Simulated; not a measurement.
**MgSe: vibrational free energy, entropy and heat capacity**

Method: DFT PBE, scalar-relativistic, plane waves, PAW. Settings: 420 eV plane-wave cutoff, Γ-centred 8×8×8 mesh, fixed occupations. No spin polarisation. Phonons by linear response, acoustic sum rule imposed.

Equilibrium structure at this level:
```yaml
crystal:
  lattice:
    - [0.00000, 2.99750, 2.99750]
    - [2.99750, 0.00000, 2.99750]
    - [2.99750, 2.99750, 0.00000]
  atoms:
    - { symbol: Mg, position: [0.00000, 0.00000, 0.00000] }
    - { symbol: Se, position: [0.75000, 0.75000, 0.75000] }
```

It was relaxed at this level from a Materials Project cell.

Force constants from linear response on a 4×4×4 q mesh, interpolated to a fine mesh.

Phonon density of states, in bins of 5 cm⁻¹:
bin centre (cm⁻¹), share of modes (%) and a bar:
```
      2.5        0.0
      7.5        0.0
     12.5        0.1
     17.5        0.1
     22.5        0.2
     27.5        0.3
     32.5        0.4 #
     37.5        0.5 #
     42.5        0.7 #
     47.5        1.0 ##
     52.5        1.4 ##
     57.5        2.5 ####
     62.5        2.8 #####
     67.5        3.0 #####
     72.5        3.4 ######
     77.5        3.8 ######
     82.5        3.7 ######
     87.5        2.8 #####
     92.5        2.4 ####
     97.5        2.2 ####
    102.5        2.5 ####
    107.5        1.6 ###
    112.5        0.4 #
    117.5        0.5 #
    122.5        0.5 #
    127.5        0.6 #
    132.5        0.8 #
    137.5        1.0 ##
    142.5        1.3 ##
    147.5        2.0 ###
    152.5        5.0 ########
    157.5        2.2 ####
    162.5        0.4 #
    167.5        0.0
    172.5        0.0
    177.5        0.0
    182.5        0.0
    187.5        0.0
    192.5        0.0
    197.5        0.0
    202.5        0.0
    207.5        0.0
    212.5        0.0
    217.5        0.0
    222.5        0.0
    227.5        0.0
    232.5        0.0
    237.5        0.0
    242.5        0.0
    247.5        0.1
    252.5       14.2 ########################
    257.5       17.7 ##############################
    262.5        1.4 ##
    267.5        0.0
    272.5        0.0
    277.5        0.5 #
    282.5        2.5 ####
    287.5        3.1 #####
    292.5        2.7 #####
    297.5        2.1 ####
    302.5        1.8 ###
    307.5        1.6 ###
    312.5        1.1 ##
    317.5        0.8 #
    322.5        0.5 #
    327.5        0.1
```

(1) How much zero-point energy does an atom carry?

(2) How large are the vibrational entropy and heat capacity at 300 K?

(3) Tabulate them against temperature.

## Answers

(1) 34.0 meV.

(2) S = 4.01 k_B and C_V = 2.78 k_B per atom, 93 % of the Dulong–Petit value.

(3)
```
T (K)  F_vib (meV/atom)  S (k_B/atom)  C_V (k_B/atom)
  100              29.1          1.41            1.76
  200              10.0          2.93            2.54
  300             -20.1          4.01            2.78
  400             -58.3          4.83            2.87
  500            -102.8          5.47            2.92
  600            -152.3          6.01            2.94
  700            -206.1          6.46            2.96
  800            -263.5          6.86            2.97
  900            -324.1          7.20            2.97
 1000            -387.5          7.52            2.98
```

Time and hardware: the PBE phonon run behind this needed 4.8 min (wall time) on one thread of AMD EPYC 9B14 (Zen 4), with a peak memory of 1.3 GiB. Command: `dft run input.yaml --threads 1 --pin off --max-ram 2560MiB --backend cpu --events-out ev --progress --plain --runs-dir out`. The host was shared, so the time is rough. The program was a development build.
